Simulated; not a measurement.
Input and command of a plane-wave DFT calculation:

```yaml
crystal:
  lattice:
    - [3.8601906154, 0.0, 0.0]
    - [0.0, 5.4591339217, 0.0]
    - [0.0, 0.0, 24.7902859232]
  atoms:
    - { symbol: In, position: [0.5, 0.5, 0.3428762389] }
    - { symbol: P, position: [0.5, 0.0, 0.3428762389] }
    - { symbol: In, position: [0.0, 0.0, 0.4207331589] }
    - { symbol: P, position: [0.0, 0.5, 0.4207331589] }
    - { symbol: In, position: [0.5, 0.5, 0.5062224554] }
    - { symbol: P, position: [0.5, 0.0, 0.5007658746] }
    - { symbol: In, position: [0.0, 0.0, 0.5728207624] }
    - { symbol: P, position: [0.0, 0.5, 0.577795301] }
    - { symbol: Co, position: [0.0, 0.5, 0.6721871127], spin: 3.0 }
basis:
  ecutwfc: 420
kpoints:
  mp_grid: { grid: [8, 6, 1] }
hamiltonian:
  xc: pbesol
scf:
  occupations: { method: gaussian, width: 0.1 }
output:
  forces: true
  eigenvalues: true
  populations: true
magnetization:
  spin_polarized: true
relax:
  adjacent_minimum: "off"
  f_tol: 0.03
  max_steps: 70
  constraints: [{ sites: [0, 1, 2, 3] }]
efield:
  axis: 3
  dipole_correction: true
  ramp_width: 0.04
```

```bash
dft run input.yaml --threads 2 --pin off --max-ram 5120MiB --backend cpu --events-out ev --progress --plain --runs-dir out
```

Processor: Intel(R) Xeon(R) 6975P-C (Granite Rapids), 2 threads, on a host shared with other jobs.

Q: Estimate time, memory and problem size.

A: About 5.8 min on 2 threads of Intel(R) Xeon(R) 6975P-C (Granite Rapids) (shared host), peak memory 1.4 GiB. It solves 56 bands at 20 k points (the mesh reduced by symmetry) with about 10245 plane waves, in 68 SCF iterations over 8 ionic steps.
